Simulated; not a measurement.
A (001) slab of TaAs (I4_1md (No. 109)), 8 planes, outer planes As (top) and Ta (bottom), with 8 atoms (Ta4As4) in a surface cell of A = 11.756 Å², as cut from the bulk:

```xyz
8
Lattice="3.4287 0.0000 0.0000 0.0000 3.4287 0.0000 0.0000 0.0000 24.6361" Properties=species:S:1:pos:R:3 pbc="T T T"
Ta    1.7144    1.7144    7.5000
As    0.0000    0.0000    8.4494
Ta    0.0000    1.7144   10.3956
As    1.7144    0.0000   11.3450
Ta    0.0000    0.0000   13.2911
As    1.7144    1.7144   14.2406
Ta    1.7144    0.0000   16.1867
As    0.0000    1.7144   17.1361
```

The calculation used DFT PBEsol, scalar-relativistic, plane waves, PAW. Settings: cutoff 420 eV, Γ-centred mesh 10×10×1 on the computed 8-atom cell, Gaussian smearing of 0.10 eV; no spin polarisation. A dipole correction removes the field between periodic images along c.

Against the same 8 atoms in the bulk, the slab as cut lies 3.618 eV higher and the relaxed slab 3.535 eV higher.

Task: Work out the surface energy before and after relaxation.

Result: The slab has two faces, so γ = (E_slab − N·E_bulk)/(2A), the mean of both. As cut: 3.618/(2 × 11.756) = 0.1539 eV/Å², and 1 eV/Å² = 16.02 J/m², so γ = 2.47 J/m². Relaxed: 3.535/(2 × 11.756) = 0.1503 eV/Å² = 2.41 J/m². Relaxation recovers 2 % of the cost of cutting.

Task: What is the ideal work of this cut, per area?

Result: Griffith's ideal work is 2γ: 4.93 J/m² if the new faces stay rigid, 4.82 J/m² if they relax. Other cuts parallel to this plane can cost less. One thickness was run, 8 planes, so γ can still shift with it.

Wall-clock times, where recorded: PBEsol single point (2 runs, 4 to 8 atoms), 30 to 65 s each; PBEsol relaxation (8 atoms), 7.6 min. They ran on one thread of Intel Xeon Platinum 8259CL (Skylake/Cascade Lake). Launch command: `dft run input.yaml --threads 1 --pin off --max-ram 2560MiB --backend cpu --events-out ev --progress --plain --runs-dir out`. Each time covers all that its run computed. The hosts were shared, so the times are rough. The program was a development build.
